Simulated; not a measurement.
## Two states of CrBrO

```yaml
crystal:
  lattice:
    - [3.88012, 0.00000, 0.00000]
    - [0.00000, 3.24632, 0.00000]
    - [0.00000, 0.00000, 8.39704]
  atoms:
    - { symbol: Cr, position: [0.25000, 0.25000, 0.10200] }
    - { symbol: Cr, position: [0.75000, 0.75000, 0.89800] }
    - { symbol: O, position: [0.25000, 0.75000, 0.96500] }
    - { symbol: O, position: [0.75000, 0.25000, 0.03500] }
    - { symbol: Br, position: [0.25000, 0.75000, 0.32000] }
    - { symbol: Br, position: [0.75000, 0.25000, 0.68000] }
```

Level: PBE, with U_eff = 5.23 eV on Cr d (all-electron-ortho-atomic projectors); 420 eV; 5×6×3 Γ-centred mesh; fermi-dirac occupations (width 0.0349 eV); the program, fixed geometry.

State A: Cr1 up, Cr2 down (collinear spin). State B: Cr1 down, Cr2 down (collinear spin).

Q: Which state is lower, and how do they differ?

A: State B is lower by 7.0 meV an atom at zero smearing.

```tsv
state	free energy (meV/atom)	largest moment in a small sphere (μB)	net moment (μB/cell)	gap on mesh (eV)	pressure (GPa)	largest force (eV/Å)
A	7.0	2.53	0.00	2.07	7.9	1.35
B	0.0	2.56	6.00	1.44	7.9	1.35
```

Origin: a database entry at a rescaled volume. Caveats: an odd or shifted mesh can miss the band edges, so this level's true gap may be smaller.

Run times: two timed runs behind this (inputs of 6 atoms) needed 72 s of wall time each, on one thread (processor not recorded). The program was a development build.
